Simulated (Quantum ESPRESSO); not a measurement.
# BiO (R3m) in Quantum ESPRESSO: convergence with smearing width

Aim: find how far smearing width must go before the results for BiO settle, at PBE. This setting moves, with any that are tied to it; all else stays.

Program: Quantum ESPRESSO 7.5. These are calculated values, not measurements. Logs are shortened: lines on timing, memory, paths and dates and some standing lists are left out, and cuts for length are marked.

### Step 1. Starting point

It takes space group R3m (No. 160, trigonal). Conventional cell: a = 4.000 Å, b = 4.000 Å, c = 9.367 Å, α = 90.00°, β = 90.00°, γ = 120.00°. Bi (site symmetry 3m) is surrounded by 4 O at 2.41 to 2.44 Å. O (site symmetry 3m) has 4 Bi at 2.41 to 2.44 Å as nearest neighbours.

The cell comes from a database or a generator and needn't be the stable form of this composition.

### Step 2. With smearing width 0.5 eV

pw.in reads:

```
&CONTROL
  calculation = 'scf'
  prefix = 'pwscf'
  outdir = './tmp'
  pseudo_dir = './pseudo'
  tprnfor = .true.
  tstress = .true.
  disk_io = 'nowf'
/
&SYSTEM
  ibrav = 0
  nat = 2
  ntyp = 2
  ecutwfc = 91
  nbnd = 17
  occupations = 'smearing'
  smearing = 'mp'
  degauss = 0.03674932
/
&ELECTRONS
  conv_thr = 4d-10
  electron_maxstep = 120
  mixing_beta = 0.5
/
ATOMIC_SPECIES
Bi   208.9804 Bi.upf
O     15.9990 O.upf
CELL_PARAMETERS angstrom
   1.9998985427    1.1546419620    3.1223286876
  -1.9998985427    1.1546419620    3.1223286876
   0.0000000000   -2.3092839240    3.1223286876
ATOMIC_POSITIONS crystal
Bi     0.0072720000    0.0072720000    0.0072720000
O      0.2677280000    0.2677280000    0.2677280000
K_POINTS automatic
8 8 8 0 0 0
```

Potentials or basis: unnamed-code NC SR PBE.

Run with:

```bash
$ OMP_NUM_THREADS=1 pw.x -in pw.in > pw.out
```

pw.out:

```text
[... set-up lines left out ...]
     Self-consistent Calculation

     iteration #  1     ecut=    91.00 Ry     beta= 0.50
     Davidson diagonalization with overlap
     ethr =  1.00E-02,  avg # of iterations = 10.5

     total energy              =    -221.80215942 Ry
     estimated scf accuracy    <       0.75151899 Ry

     iteration #  2     ecut=    91.00 Ry     beta= 0.50
     Davidson diagonalization with overlap
     ethr =  3.58E-03,  avg # of iterations =  2.2

     total energy              =    -221.93275378 Ry
     estimated scf accuracy    <       1.26804648 Ry

     iteration #  3     ecut=    91.00 Ry     beta= 0.50
     Davidson diagonalization with overlap
     ethr =  3.58E-03,  avg # of iterations =  1.1

     total energy              =    -222.14568080 Ry
     estimated scf accuracy    <       0.01216032 Ry

     iteration #  4     ecut=    91.00 Ry     beta= 0.50
     Davidson diagonalization with overlap
     c_bands:  3 eigenvalues not converged
     c_bands:  2 eigenvalues not converged
     c_bands:  2 eigenvalues not converged
     c_bands:  2 eigenvalues not converged
     c_bands:  1 eigenvalues not converged
     c_bands:  1 eigenvalues not converged
[... 145 lines left out ...]
     total energy              =    -222.14974388 Ry
     estimated scf accuracy    <          3.2E-09 Ry

     iteration # 19     ecut=    91.00 Ry     beta= 0.50
     Davidson diagonalization with overlap
     ethr =  9.02E-12,  avg # of iterations =  1.1

     total energy              =    -222.14974388 Ry
     estimated scf accuracy    <          3.0E-09 Ry

     iteration # 20     ecut=    91.00 Ry     beta= 0.50
     Davidson diagonalization with overlap
     ethr =  9.02E-12,  avg # of iterations =  1.3

     total energy              =    -222.14974388 Ry
     estimated scf accuracy    <          4.3E-10 Ry

     iteration # 21     ecut=    91.00 Ry     beta= 0.50
     Davidson diagonalization with overlap
     ethr =  2.05E-12,  avg # of iterations =  2.4

     End of self-consistent calculation

          k = 0.0000 0.0000 0.0000 (  4259 PWs)   bands (ev):

   -13.8021 -13.8021 -13.7837 -13.7648 -13.7648  -9.5474  -0.2645   5.7306
     5.7306   5.9865  12.1945  12.1945  12.4963  15.4379  20.0045  20.0047
    20.4170

          k = 0.0000-0.1401 0.0518 (  4273 PWs)   bands (ev):

   -13.8107 -13.7983 -13.7807 -13.7647 -13.7635  -9.4570  -0.4179   5.6461
     5.7511   5.9097  11.3692  12.3315  12.5184  16.5516  19.4259  19.5301
    20.0086

          k = 0.0000-0.2803 0.1036 (  4284 PWs)   bands (ev):

   -13.8331 -13.7928 -13.7790 -13.7608 -13.7531  -9.2253  -0.8041   5.4551
     5.6914   5.7456  10.5005  12.5828  12.6197  17.0977  19.0497  19.7156
    20.1553

          k = 0.0000-0.4204 0.1555 (  4288 PWs)   bands (ev):

   -13.8558 -13.7924 -13.7816 -13.7515 -13.7379  -8.9705  -1.2186   5.2795
     5.5132   5.5869  10.2716  12.5964  12.8400  16.8000  19.0130  19.9583
    20.5916

          k = 0.0000 0.5606-0.2073 (  4292 PWs)   bands (ev):

   -13.8652 -13.7933 -13.7830 -13.7467 -13.7313  -8.8567  -1.4004   5.2105
     5.4208   5.5162  10.2867  12.5894  12.9094  16.6897  19.1094  20.0535
    20.4744
[... 201 lines left out ...]
   -13.8683 -13.7849 -13.7690 -13.7581 -13.7382  -8.8357  -1.2998   4.1899
     5.1998   6.9638  10.0347  11.7236  12.8701  16.8775  19.3276  20.3237
    22.1490

          k = 0.6068 0.3504-0.3628 (  4282 PWs)   bands (ev):

   -13.9073 -13.7875 -13.7527 -13.7372 -13.7315  -8.6560  -1.3505   4.3884
     4.4674   7.2400   8.6371  12.6678  13.1527  15.1245  19.1818  22.5898
    23.2911

          k = 0.6068 0.2102-0.3109 (  4261 PWs)   bands (ev):

   -13.9040 -13.7861 -13.7528 -13.7436 -13.7296  -8.6200  -1.4212   4.1800
     4.4322   7.5589   8.7768  12.2944  13.1056  15.3689  19.4726  21.8608
    23.1357

          k = 0.6068 0.0701-0.2591 (  4265 PWs)   bands (ev):

   -13.8864 -13.7821 -13.7633 -13.7547 -13.7308  -8.6569  -1.4308   3.8810
     4.7192   7.5926   9.6262  11.4619  13.0081  16.0747  20.1431  20.6160
    22.7116

          k = 0.6068-0.0701-0.2073 (  4274 PWs)   bands (ev):

   -13.8726 -13.7866 -13.7691 -13.7577 -13.7325  -8.7423  -1.4176   3.9923
     5.1201   7.0657  10.2481  11.4420  12.8735  16.8614  19.3383  20.3203
    22.2600

          k = 0.4855 0.2803-0.2591 (  4265 PWs)   bands (ev):

   -13.9062 -13.7866 -13.7468 -13.7392 -13.7368  -8.6623  -1.4026   4.4357
     4.4707   7.3085   8.6411  12.6827  13.2140  15.0792  19.2077  22.7064
    23.5079

          k = 0.4855 0.1401-0.2073 (  4272 PWs)   bands (ev):

   -13.8893 -13.7827 -13.7581 -13.7498 -13.7370  -8.7528  -1.3351   4.2855
     4.7624   7.3112   9.1407  12.2224  13.0366  15.7433  19.6316  21.3141
    23.2215

          k = 0.3641 0.2102-0.1555 (  4273 PWs)   bands (ev):

   -13.8774 -13.7798 -13.7612 -13.7500 -13.7489  -8.9160  -1.1631   4.7864
     4.8422   6.9374   9.3126  12.4805  12.9741  15.8475  19.4680  21.7862
    22.5183

          k = 0.0000 0.0000 0.3109 (  4296 PWs)   bands (ev):

   -13.8261 -13.7904 -13.7904 -13.7570 -13.7570  -9.2046  -0.6069   5.4514
     5.4514   5.6539  10.5417  12.3751  12.3751  16.9257  19.3002  19.3002
    20.3259

          k = 0.0000-0.1401 0.3628 (  4294 PWs)   bands (ev):
[... 85 lines left out ...]
   -13.8757 -13.7829 -13.7716 -13.7481 -13.7424  -8.7033  -1.1810   3.8630
     4.9171   6.8183  10.3273  11.1296  12.8348  16.8637  19.8153  20.0375
    22.2103

          k = 0.8496 0.4905-0.2591 (  4290 PWs)   bands (ev):

   -13.8697 -13.7905 -13.7865 -13.7421 -13.7338  -8.7897  -1.0398   4.3307
     5.0646   6.0516  10.4166  11.8520  12.5262  17.0524  18.7950  20.1189
    21.5497

          k = 0.8496 0.3504-0.2073 (  4300 PWs)   bands (ev):

   -13.8753 -13.7873 -13.7749 -13.7478 -13.7360  -8.7133  -1.1451   3.9695
     4.8436   6.7115  10.3929  11.1900  12.7634  17.0681  19.0365  20.4221
    22.2414

          k = 0.0000 0.0000-0.6219 (  4272 PWs)   bands (ev):

   -13.8680 -13.7935 -13.7935 -13.7343 -13.7343  -8.8156  -1.0057   4.9429
     5.2034   5.2034  10.4965  12.3816  12.3816  16.4020  19.7534  19.7534
    20.5927

     the Fermi energy is    10.0586 ev

!    total energy              =    -222.14974388 Ry
     estimated scf accuracy    <          3.8E-10 Ry
     smearing contrib. (-TS)   =      -0.00189419 Ry
     internal energy E=F+TS    =    -222.14784968 Ry

     The total energy is F=E-TS. E is the sum of the following terms:
     one-electron contribution =     -61.82543796 Ry
     hartree contribution      =      44.35987540 Ry
     xc contribution           =     -77.28093222 Ry
     ewald contribution        =    -127.40135491 Ry

     convergence has been achieved in  21 iterations

     Forces acting on atoms (cartesian axes, Ry/au):

     atom    1 type  1   force =    -0.00000000    0.00000000    0.00024433
     atom    2 type  2   force =     0.00000000   -0.00000000   -0.00024433

     Total force =     0.000346     Total SCF correction =     0.000001

     Computing stress (Cartesian axis) and pressure

          total   stress  (Ry/bohr**3)                   (kbar)     P=        3.75
   0.00002847   0.00000000  -0.00000000            4.19        0.00       -0.00
   0.00000000   0.00002847  -0.00000000            0.00        4.19       -0.00
  -0.00000000  -0.00000000   0.00001956           -0.00       -0.00        2.88

=------------------------------------------------------------------------------=
   JOB DONE.
=------------------------------------------------------------------------------=
```

Wall time 2.7 min (1 thread of Arm Neoverse V2, shared host); peak memory 0.15 GiB.

Results:

```
Free energy            : -3022.5012 eV
Pressure               : 0.4 GPa
Largest force          : 0.006 eV/Å
Band gap on the k mesh : none (metal or under the smearing width)
```

### Step 3. With smearing width 0.3 eV

pw.in: that of step 2 with these lines changed.

```diff
@@ -17,3 +17,3 @@
   smearing = 'mp'
-  degauss = 0.03674932
+  degauss = 0.02204959
 /
```

Potentials or basis: unnamed-code NC SR PBE.

Run with:

```bash
$ OMP_NUM_THREADS=1 pw.x -in pw.in > pw.out
```

It took 2.8 min on 1 thread of Arm Neoverse V2, shared host; peak memory 0.15 GiB.

What came out:

```
Free energy            : -3022.4947 eV
Pressure               : 0.4 GPa
Largest force          : 0.012 eV/Å
Band gap on the k mesh : none (metal or under the smearing width)
```

### Step 4. With smearing width 0.2 eV

pw.in: that of step 3 with these lines changed.

```diff
@@ -17,3 +17,3 @@
   smearing = 'mp'
-  degauss = 0.02204959
+  degauss = 0.01469973
 /
```

Run with:

```bash
$ OMP_NUM_THREADS=1 pw.x -in pw.in > pw.out
```

Wall time 2.6 min (1 thread of Arm Neoverse V2, shared host); peak memory 0.15 GiB.

What came out:

```
Free energy            : -3022.4944 eV
Pressure               : 0.4 GPa
Largest force          : 0.015 eV/Å
Band gap on the k mesh : none (metal or under the smearing width)
```

### Step 5. With smearing width 0.136 eV

pw.in: that of step 4 with these lines changed.

```diff
@@ -17,3 +17,3 @@
   smearing = 'mp'
-  degauss = 0.01469973
+  degauss = 0.00999582
 /
```

Run with:

```bash
$ OMP_NUM_THREADS=1 pw.x -in pw.in > pw.out
```

Run time: 3 min. Hardware: 1 thread of Arm Neoverse V2, shared host; peak memory 0.15 GiB.

Results:

- Free energy: -3022.4954 eV
- Pressure: 0.4 GPa
- Largest force: 0.015 eV/Å
- Band gap on the k mesh: none (metal or under the smearing width)

### Step 6. With smearing width 0.1 eV

pw.in: that of step 5 with these lines changed.

```diff
@@ -17,3 +17,3 @@
   smearing = 'mp'
-  degauss = 0.00999582
+  degauss = 0.00734986
 /
```

Potentials or basis: unnamed-code NC SR PBE.

Run with:

```bash
$ OMP_NUM_THREADS=1 pw.x -in pw.in > pw.out
```

Wall time 2.3 min (1 thread of Arm Neoverse V2, shared host); peak memory 0.15 GiB.

Results (log left out):

```
Free energy            : -3022.4961 eV
Pressure               : 0.4 GPa
Largest force          : 0.014 eV/Å
Band gap on the k mesh : none (metal or under the smearing width)
```

### Step 7. With smearing width 0.05 eV

pw.in: that of step 6 with these lines changed.

```diff
@@ -17,3 +17,3 @@
   smearing = 'mp'
-  degauss = 0.00734986
+  degauss = 0.00367493
 /
```

Run with:

```bash
$ OMP_NUM_THREADS=1 pw.x -in pw.in > pw.out
```

It took 3 min on 1 thread of Arm Neoverse V2, shared host; peak memory 0.15 GiB.

It converged, with:

```
Free energy            : -3022.5207 eV
Pressure               : 0.3 GPa
Largest force          : 0.016 eV/Å
Band gap on the k mesh : none (metal or under the smearing width)
```

### Step 8. With smearing width 0.025 eV

pw.in: that of step 7 with these lines changed.

```diff
@@ -17,3 +17,3 @@
   smearing = 'mp'
-  degauss = 0.00367493
+  degauss = 0.00183747
 /
```

Run with:

```bash
$ OMP_NUM_THREADS=1 pw.x -in pw.in > pw.out
```

Run time: 2.6 min. Hardware: 1 thread of Arm Neoverse V2, shared host; peak memory 0.15 GiB.

Results (log left out):

* Free energy: -3022.4971 eV
* Pressure: 0.4 GPa
* Largest force: 0.013 eV/Å
* Band gap on the k mesh: none (metal or under the smearing width)

### Step 9. With smearing width 0.01 eV

pw.in: that of step 8 with these lines changed.

```diff
@@ -17,3 +17,3 @@
   smearing = 'mp'
-  degauss = 0.00183747
+  degauss = 0.00073499
 /
```

Potentials or basis: unnamed-code NC SR PBE.

Run with:

```bash
$ OMP_NUM_THREADS=1 pw.x -in pw.in > pw.out
```

Wall time 2.8 min (1 thread of Arm Neoverse V2, shared host); peak memory 0.15 GiB.

It converged, with:

```
Free energy            : -3022.4971 eV
Pressure               : 0.4 GPa
Largest force          : 0.015 eV/Å
Band gap on the k mesh : none (metal or under the smearing width)
```

### Step 10. Summary

```
smearing width  energy less the tightest run, at zero smearing (meV/atom)  pressure (GPa)  largest force (eV/Å)  SCF cycles  CPU time (s)  peak memory (GiB)
        0.5 eV                                                       2.24            0.38                 0.006          21           160               0.15
        0.3 eV                                                       1.88            0.39                 0.012          23           170               0.15
        0.2 eV                                                       1.09            0.41                 0.015          21           160               0.15
      0.136 eV                                                       0.42            0.41                 0.015          24           180               0.15
        0.1 eV                                                       0.13            0.41                 0.014          18           140               0.15
       0.05 eV                                                     -11.91            0.30                 0.016          23           180               0.15
      0.025 eV                                                      -0.01            0.43                 0.013          20           150               0.15
       0.01 eV                                                       0.00            0.43                 0.015          21           170               0.15
```

Against the tightest run, the energy stays within 1 meV/atom from 0.025 eV on; the pressure stays within 0.1 GPa from 0.025 eV on; the largest force stays within 0.005 eV/Å from 0.3 eV on. Narrower smearing needs a denser k mesh, so at a fixed mesh the narrowest width isn't the most accurate. The tightest run that finished is the yardstick and may itself not be fully converged.

Caveats: spin-orbit coupling is left out, which moves the levels of the heavy elements; an odd number of electrons without spin polarisation forces a metal; a magnetic or distorted state may lie lower.
